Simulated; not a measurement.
Wanted: the native input for a run.

```
Task                  : relaxation of cell and atoms
Functional            : PBE
Potentials or basis   : built-in PAW
Cutoff                : 420 eV (not typed: the program's choice for these potentials)
k mesh                : 7 × 7 × 7
Occupations           : fermi-dirac, width 0.05 eV
Spin                  : collinear spin, ferromagnetic start
Starting moments      : [3.0, 0.0, 0.0] μB
Target pressure       : 30 GPa
Target pressure (GPa) : 30
```

Crystal: CrB2.

```
Cr B
1.0
     2.97000    0.00000    0.00000
    -1.48500    2.57210    0.00000
     0.00000    0.00000    3.07000
Cr B
1 2
Direct
  0.00000 0.00000 0.00000
  0.66667 0.33333 0.50000
  0.33333 0.66667 0.50000
```

The input as run:

input.yaml

```yaml
crystal:
  lattice:
    - [2.97, 0.0, 0.0]
    - [-1.485, 2.5720954492, 0.0]
    - [0.0, 0.0, 3.07]
  atoms:
    - { symbol: Cr, position: [0.0, 0.0, 0.0], spin: 3.0 }
    - { symbol: B, position: [0.6666666667, 0.3333333333, 0.5] }
    - { symbol: B, position: [0.3333333333, 0.6666666667, 0.5] }
hamiltonian:
  xc: pbe
  pseudopotentials: { kind: paw }
magnetization:
  spin_polarized: true
kpoints:
  mp_grid: { grid: [7, 7, 7] }
scf:
  occupations: { method: fermi_dirac, width: 0.05 }
output:
  forces: true
  stress: true
  eigenvalues: true
relax:
  f_tol: 0.01
  max_steps: 40
  cell: { stress_tol: 0.05, p_target: 30.0 }
```

Potentials or basis: built-in PAW.

Command:

```console
$ dft run input.yaml --threads 2 --pin off --max-ram 5632MiB --backend cpu --events-out ev --progress --plain --runs-dir out
```

It gave:

```yaml
Relaxed_volume: 6.89 Å³/atom
Relaxed_cell: a = 2.914 Å, b = 2.914 Å, c = 2.810 Å, α = 90.00°, β = 90.00°, γ = 120.00°
Space_group_after_relaxing_to_0.05_Å: P6/mmm (No. 191)
Energy_change_on_relaxing_the_enthalpy_is_what_falls: +65.3 meV/atom
Ionic_steps: 11
Pressure_after_relaxing: 30.0 GPa
Band_gap_on_the_k_mesh: none (metal or under the smearing width)
Net_moment: 0.43 μB per cell
Absolute_moment: 0.43 μB per cell
Site_moments: Cr +0.37; B +0.00 μB
```

Caveat: the plane-wave basis is chosen anew once the cell has moved, so the energies of steps on either side of that aren't comparable; the pressure holds a Pulay correction of +0.3 GPa for the finite cutoff; a cell with one magnetic atom can't hold antiferromagnetic order, which such compounds often take.

Wall time 25 s on 2 threads of Intel(R) Xeon(R) Processor @ 2.70GHz, with other jobs on the host, peak memory 0.33 GiB.
